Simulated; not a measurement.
# K2BeF4: field gradients at two levels of theory

Cell: a Materials Project structure (computed, not necessarily an observed phase).

Space group Pna2_1 (No. 33); a = 7.4010, b = 10.0531, c = 5.7820 Å.

| site | Wyckoff | site symmetry | x | y | z |
| --- | --- | --- | --- | --- | --- |
| K1 | 4a | 1 | 0.3400 | 0.5871 | 0.7486 |
| K5 | 4a | 1 | 0.4967 | 0.8052 | 0.2601 |
| Be | 4a | 1 | 0.2712 | 0.9168 | 0.7504 |
| F13 | 4a | 1 | 0.1916 | 0.8414 | 0.5362 |
| F17 | 4a | 1 | 0.2096 | 0.8451 | 0.9785 |
| F21 | 4a | 1 | 0.4794 | 0.9200 | 0.7297 |
| F25 | 4a | 1 | 0.3140 | 0.5612 | 0.2524 |

One atom of each set is listed.

First run. All values are calculated (DFT, PBE, plane waves and PAW, scalar-relativistic, 420 eV cutoff, Γ-centred 3×2×4 k-points, Fermi–Dirac smearing 0.02 eV), not measured.

| site | V_zz (10²¹ V/m²) | η |
| --- | --- | --- |
| K1 | -0.95 | 0.70 |
| K5 | -1.02 | 0.85 |
| Be | -0.089 | 0.77 |
| F13 | 4.90 | 0.13 |
| F17 | 5.06 | 0.10 |
| F21 | 5.64 | 0.08 |
| F25 | 5.13 | 0.05 |

Second run. The same atoms and settings, except that the functional is r2SCAN and the cutoff is 500 eV.

(1) Given the first result, estimate the second.

Answers

(1) 

```csv
site,V_zz,η,change of V_zz
K1,-1.00,0.74,-0.05
K5,-1.12,0.85,-0.10
Be,-0.088,0.78,0.00
F13,4.73,0.14,-0.17
F17,4.92,0.10,-0.14
F21,5.42,0.07,-0.22
F25,5.02,0.06,-0.11
```

The largest change of V_zz is on F21, from 5.64 to 5.42. In per cent, |V_zz| changes by +6 to +10 on K, -4 to -2 on F (all sites that start above 0.5).

Of two timed runs behind this (inputs of 28 atoms), the shorter took 2 min of wall time and the longer 3.4 min, on one thread of Arm Neoverse V1. Launch command: `dft run input.yaml --threads 1 --pin off --max-ram 2560MiB --backend cpu --events-out ev --progress --plain --runs-dir out`. The hosts were shared, so the times are rough. The program was a development build.
